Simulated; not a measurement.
CaCo2As2 under changes of volume

One of the cells (16.221 Å³/atom); the others are scaled copies at fixed shape and fractional positions:

```
As Co Ca
1.0
    -2.00436    2.00436    5.04701
     2.00436   -2.00436    5.04701
     2.00436    2.00436   -5.04701
As Co Ca
2 2 1
Cartesian
  0.0000 0.0000 6.4250
  0.0000 0.0000 3.6690
  2.0044 0.0000 2.5235
  0.0000 2.0044 2.5235
  0.0000 0.0000 0.0000
```

The cell is a database's computed one.

| Quantity | Value |
| --- | --- |
| Program | unnamed code |
| Functional | PBE |
| Potentials or basis | built-in PAW |
| Cutoff | 420 eV (not typed: the program's choice for these potentials) |
| k mesh | 9 × 9 × 9 |
| Occupations | fermi-dirac, width 0.05 eV |
| Spin | collinear spin, ferromagnetic start |
| Starting moments | [0.0, 0.0, 2.0, 2.0, 0.0] μB |

```tsv
volume (Å³/atom)	energy over the lowest point (meV/atom)	pressure (GPa)	moment (μB per cell)	largest force (eV/Å)
15.248	42.32	11.0	1.26	1.028
15.572	?	?	?	?
15.897	10.32	5.0	1.32	0.573
16.221	2.74	2.5	1.35	0.374
16.545	0.00	0.3	1.38	0.191
16.870	1.58	-1.8	1.41	0.022
17.194	7.03	-3.6	1.44	0.132
```

Task: What does the run at 15.572 Å³/atom give?

Result: Energy over the lowest point 23.30 meV/atom; pressure 7.9 GPa; moment 1.29 μB per cell; largest force 0.791 eV/Å.

Worked out: A Birch-Murnaghan fit of order 3 (a polynomial in V^(-2/3)) to the other rows has its minimum at 16.58 Å³/atom with B0 = V·E''(V) = 108 GPa and B' = 4.6 at fixed shape and positions, which overstates the stiffness. It gives 23.32 meV/atom at 15.572 Å³/atom, against the run's 23.30, and -dE/dV = 7.8 GPa, against 7.9. A straight line through the other rows of the moment, of slope 0.0925 μB per Å³/atom, gives 1.29 μB, against the run's 1.29.

Energies are extrapolated to zero smearing.

Caveats: forces of over 1 eV/Å show positions far from the minimum, so gaps and moduli don't describe the material at rest (some runs).

Run times: 7 timed runs behind this (PBE single point; inputs of 5 atoms) took 18 to 25 s of wall time each (median 24 s), on 2 threads of AMD EPYC 7B13 (Zen 3). Launch command: `dft run input.yaml --threads 2 --pin off --max-ram 5120MiB --backend cpu --events-out ev --progress --plain --runs-dir out`. The hosts were shared with other jobs. The program was a development build.
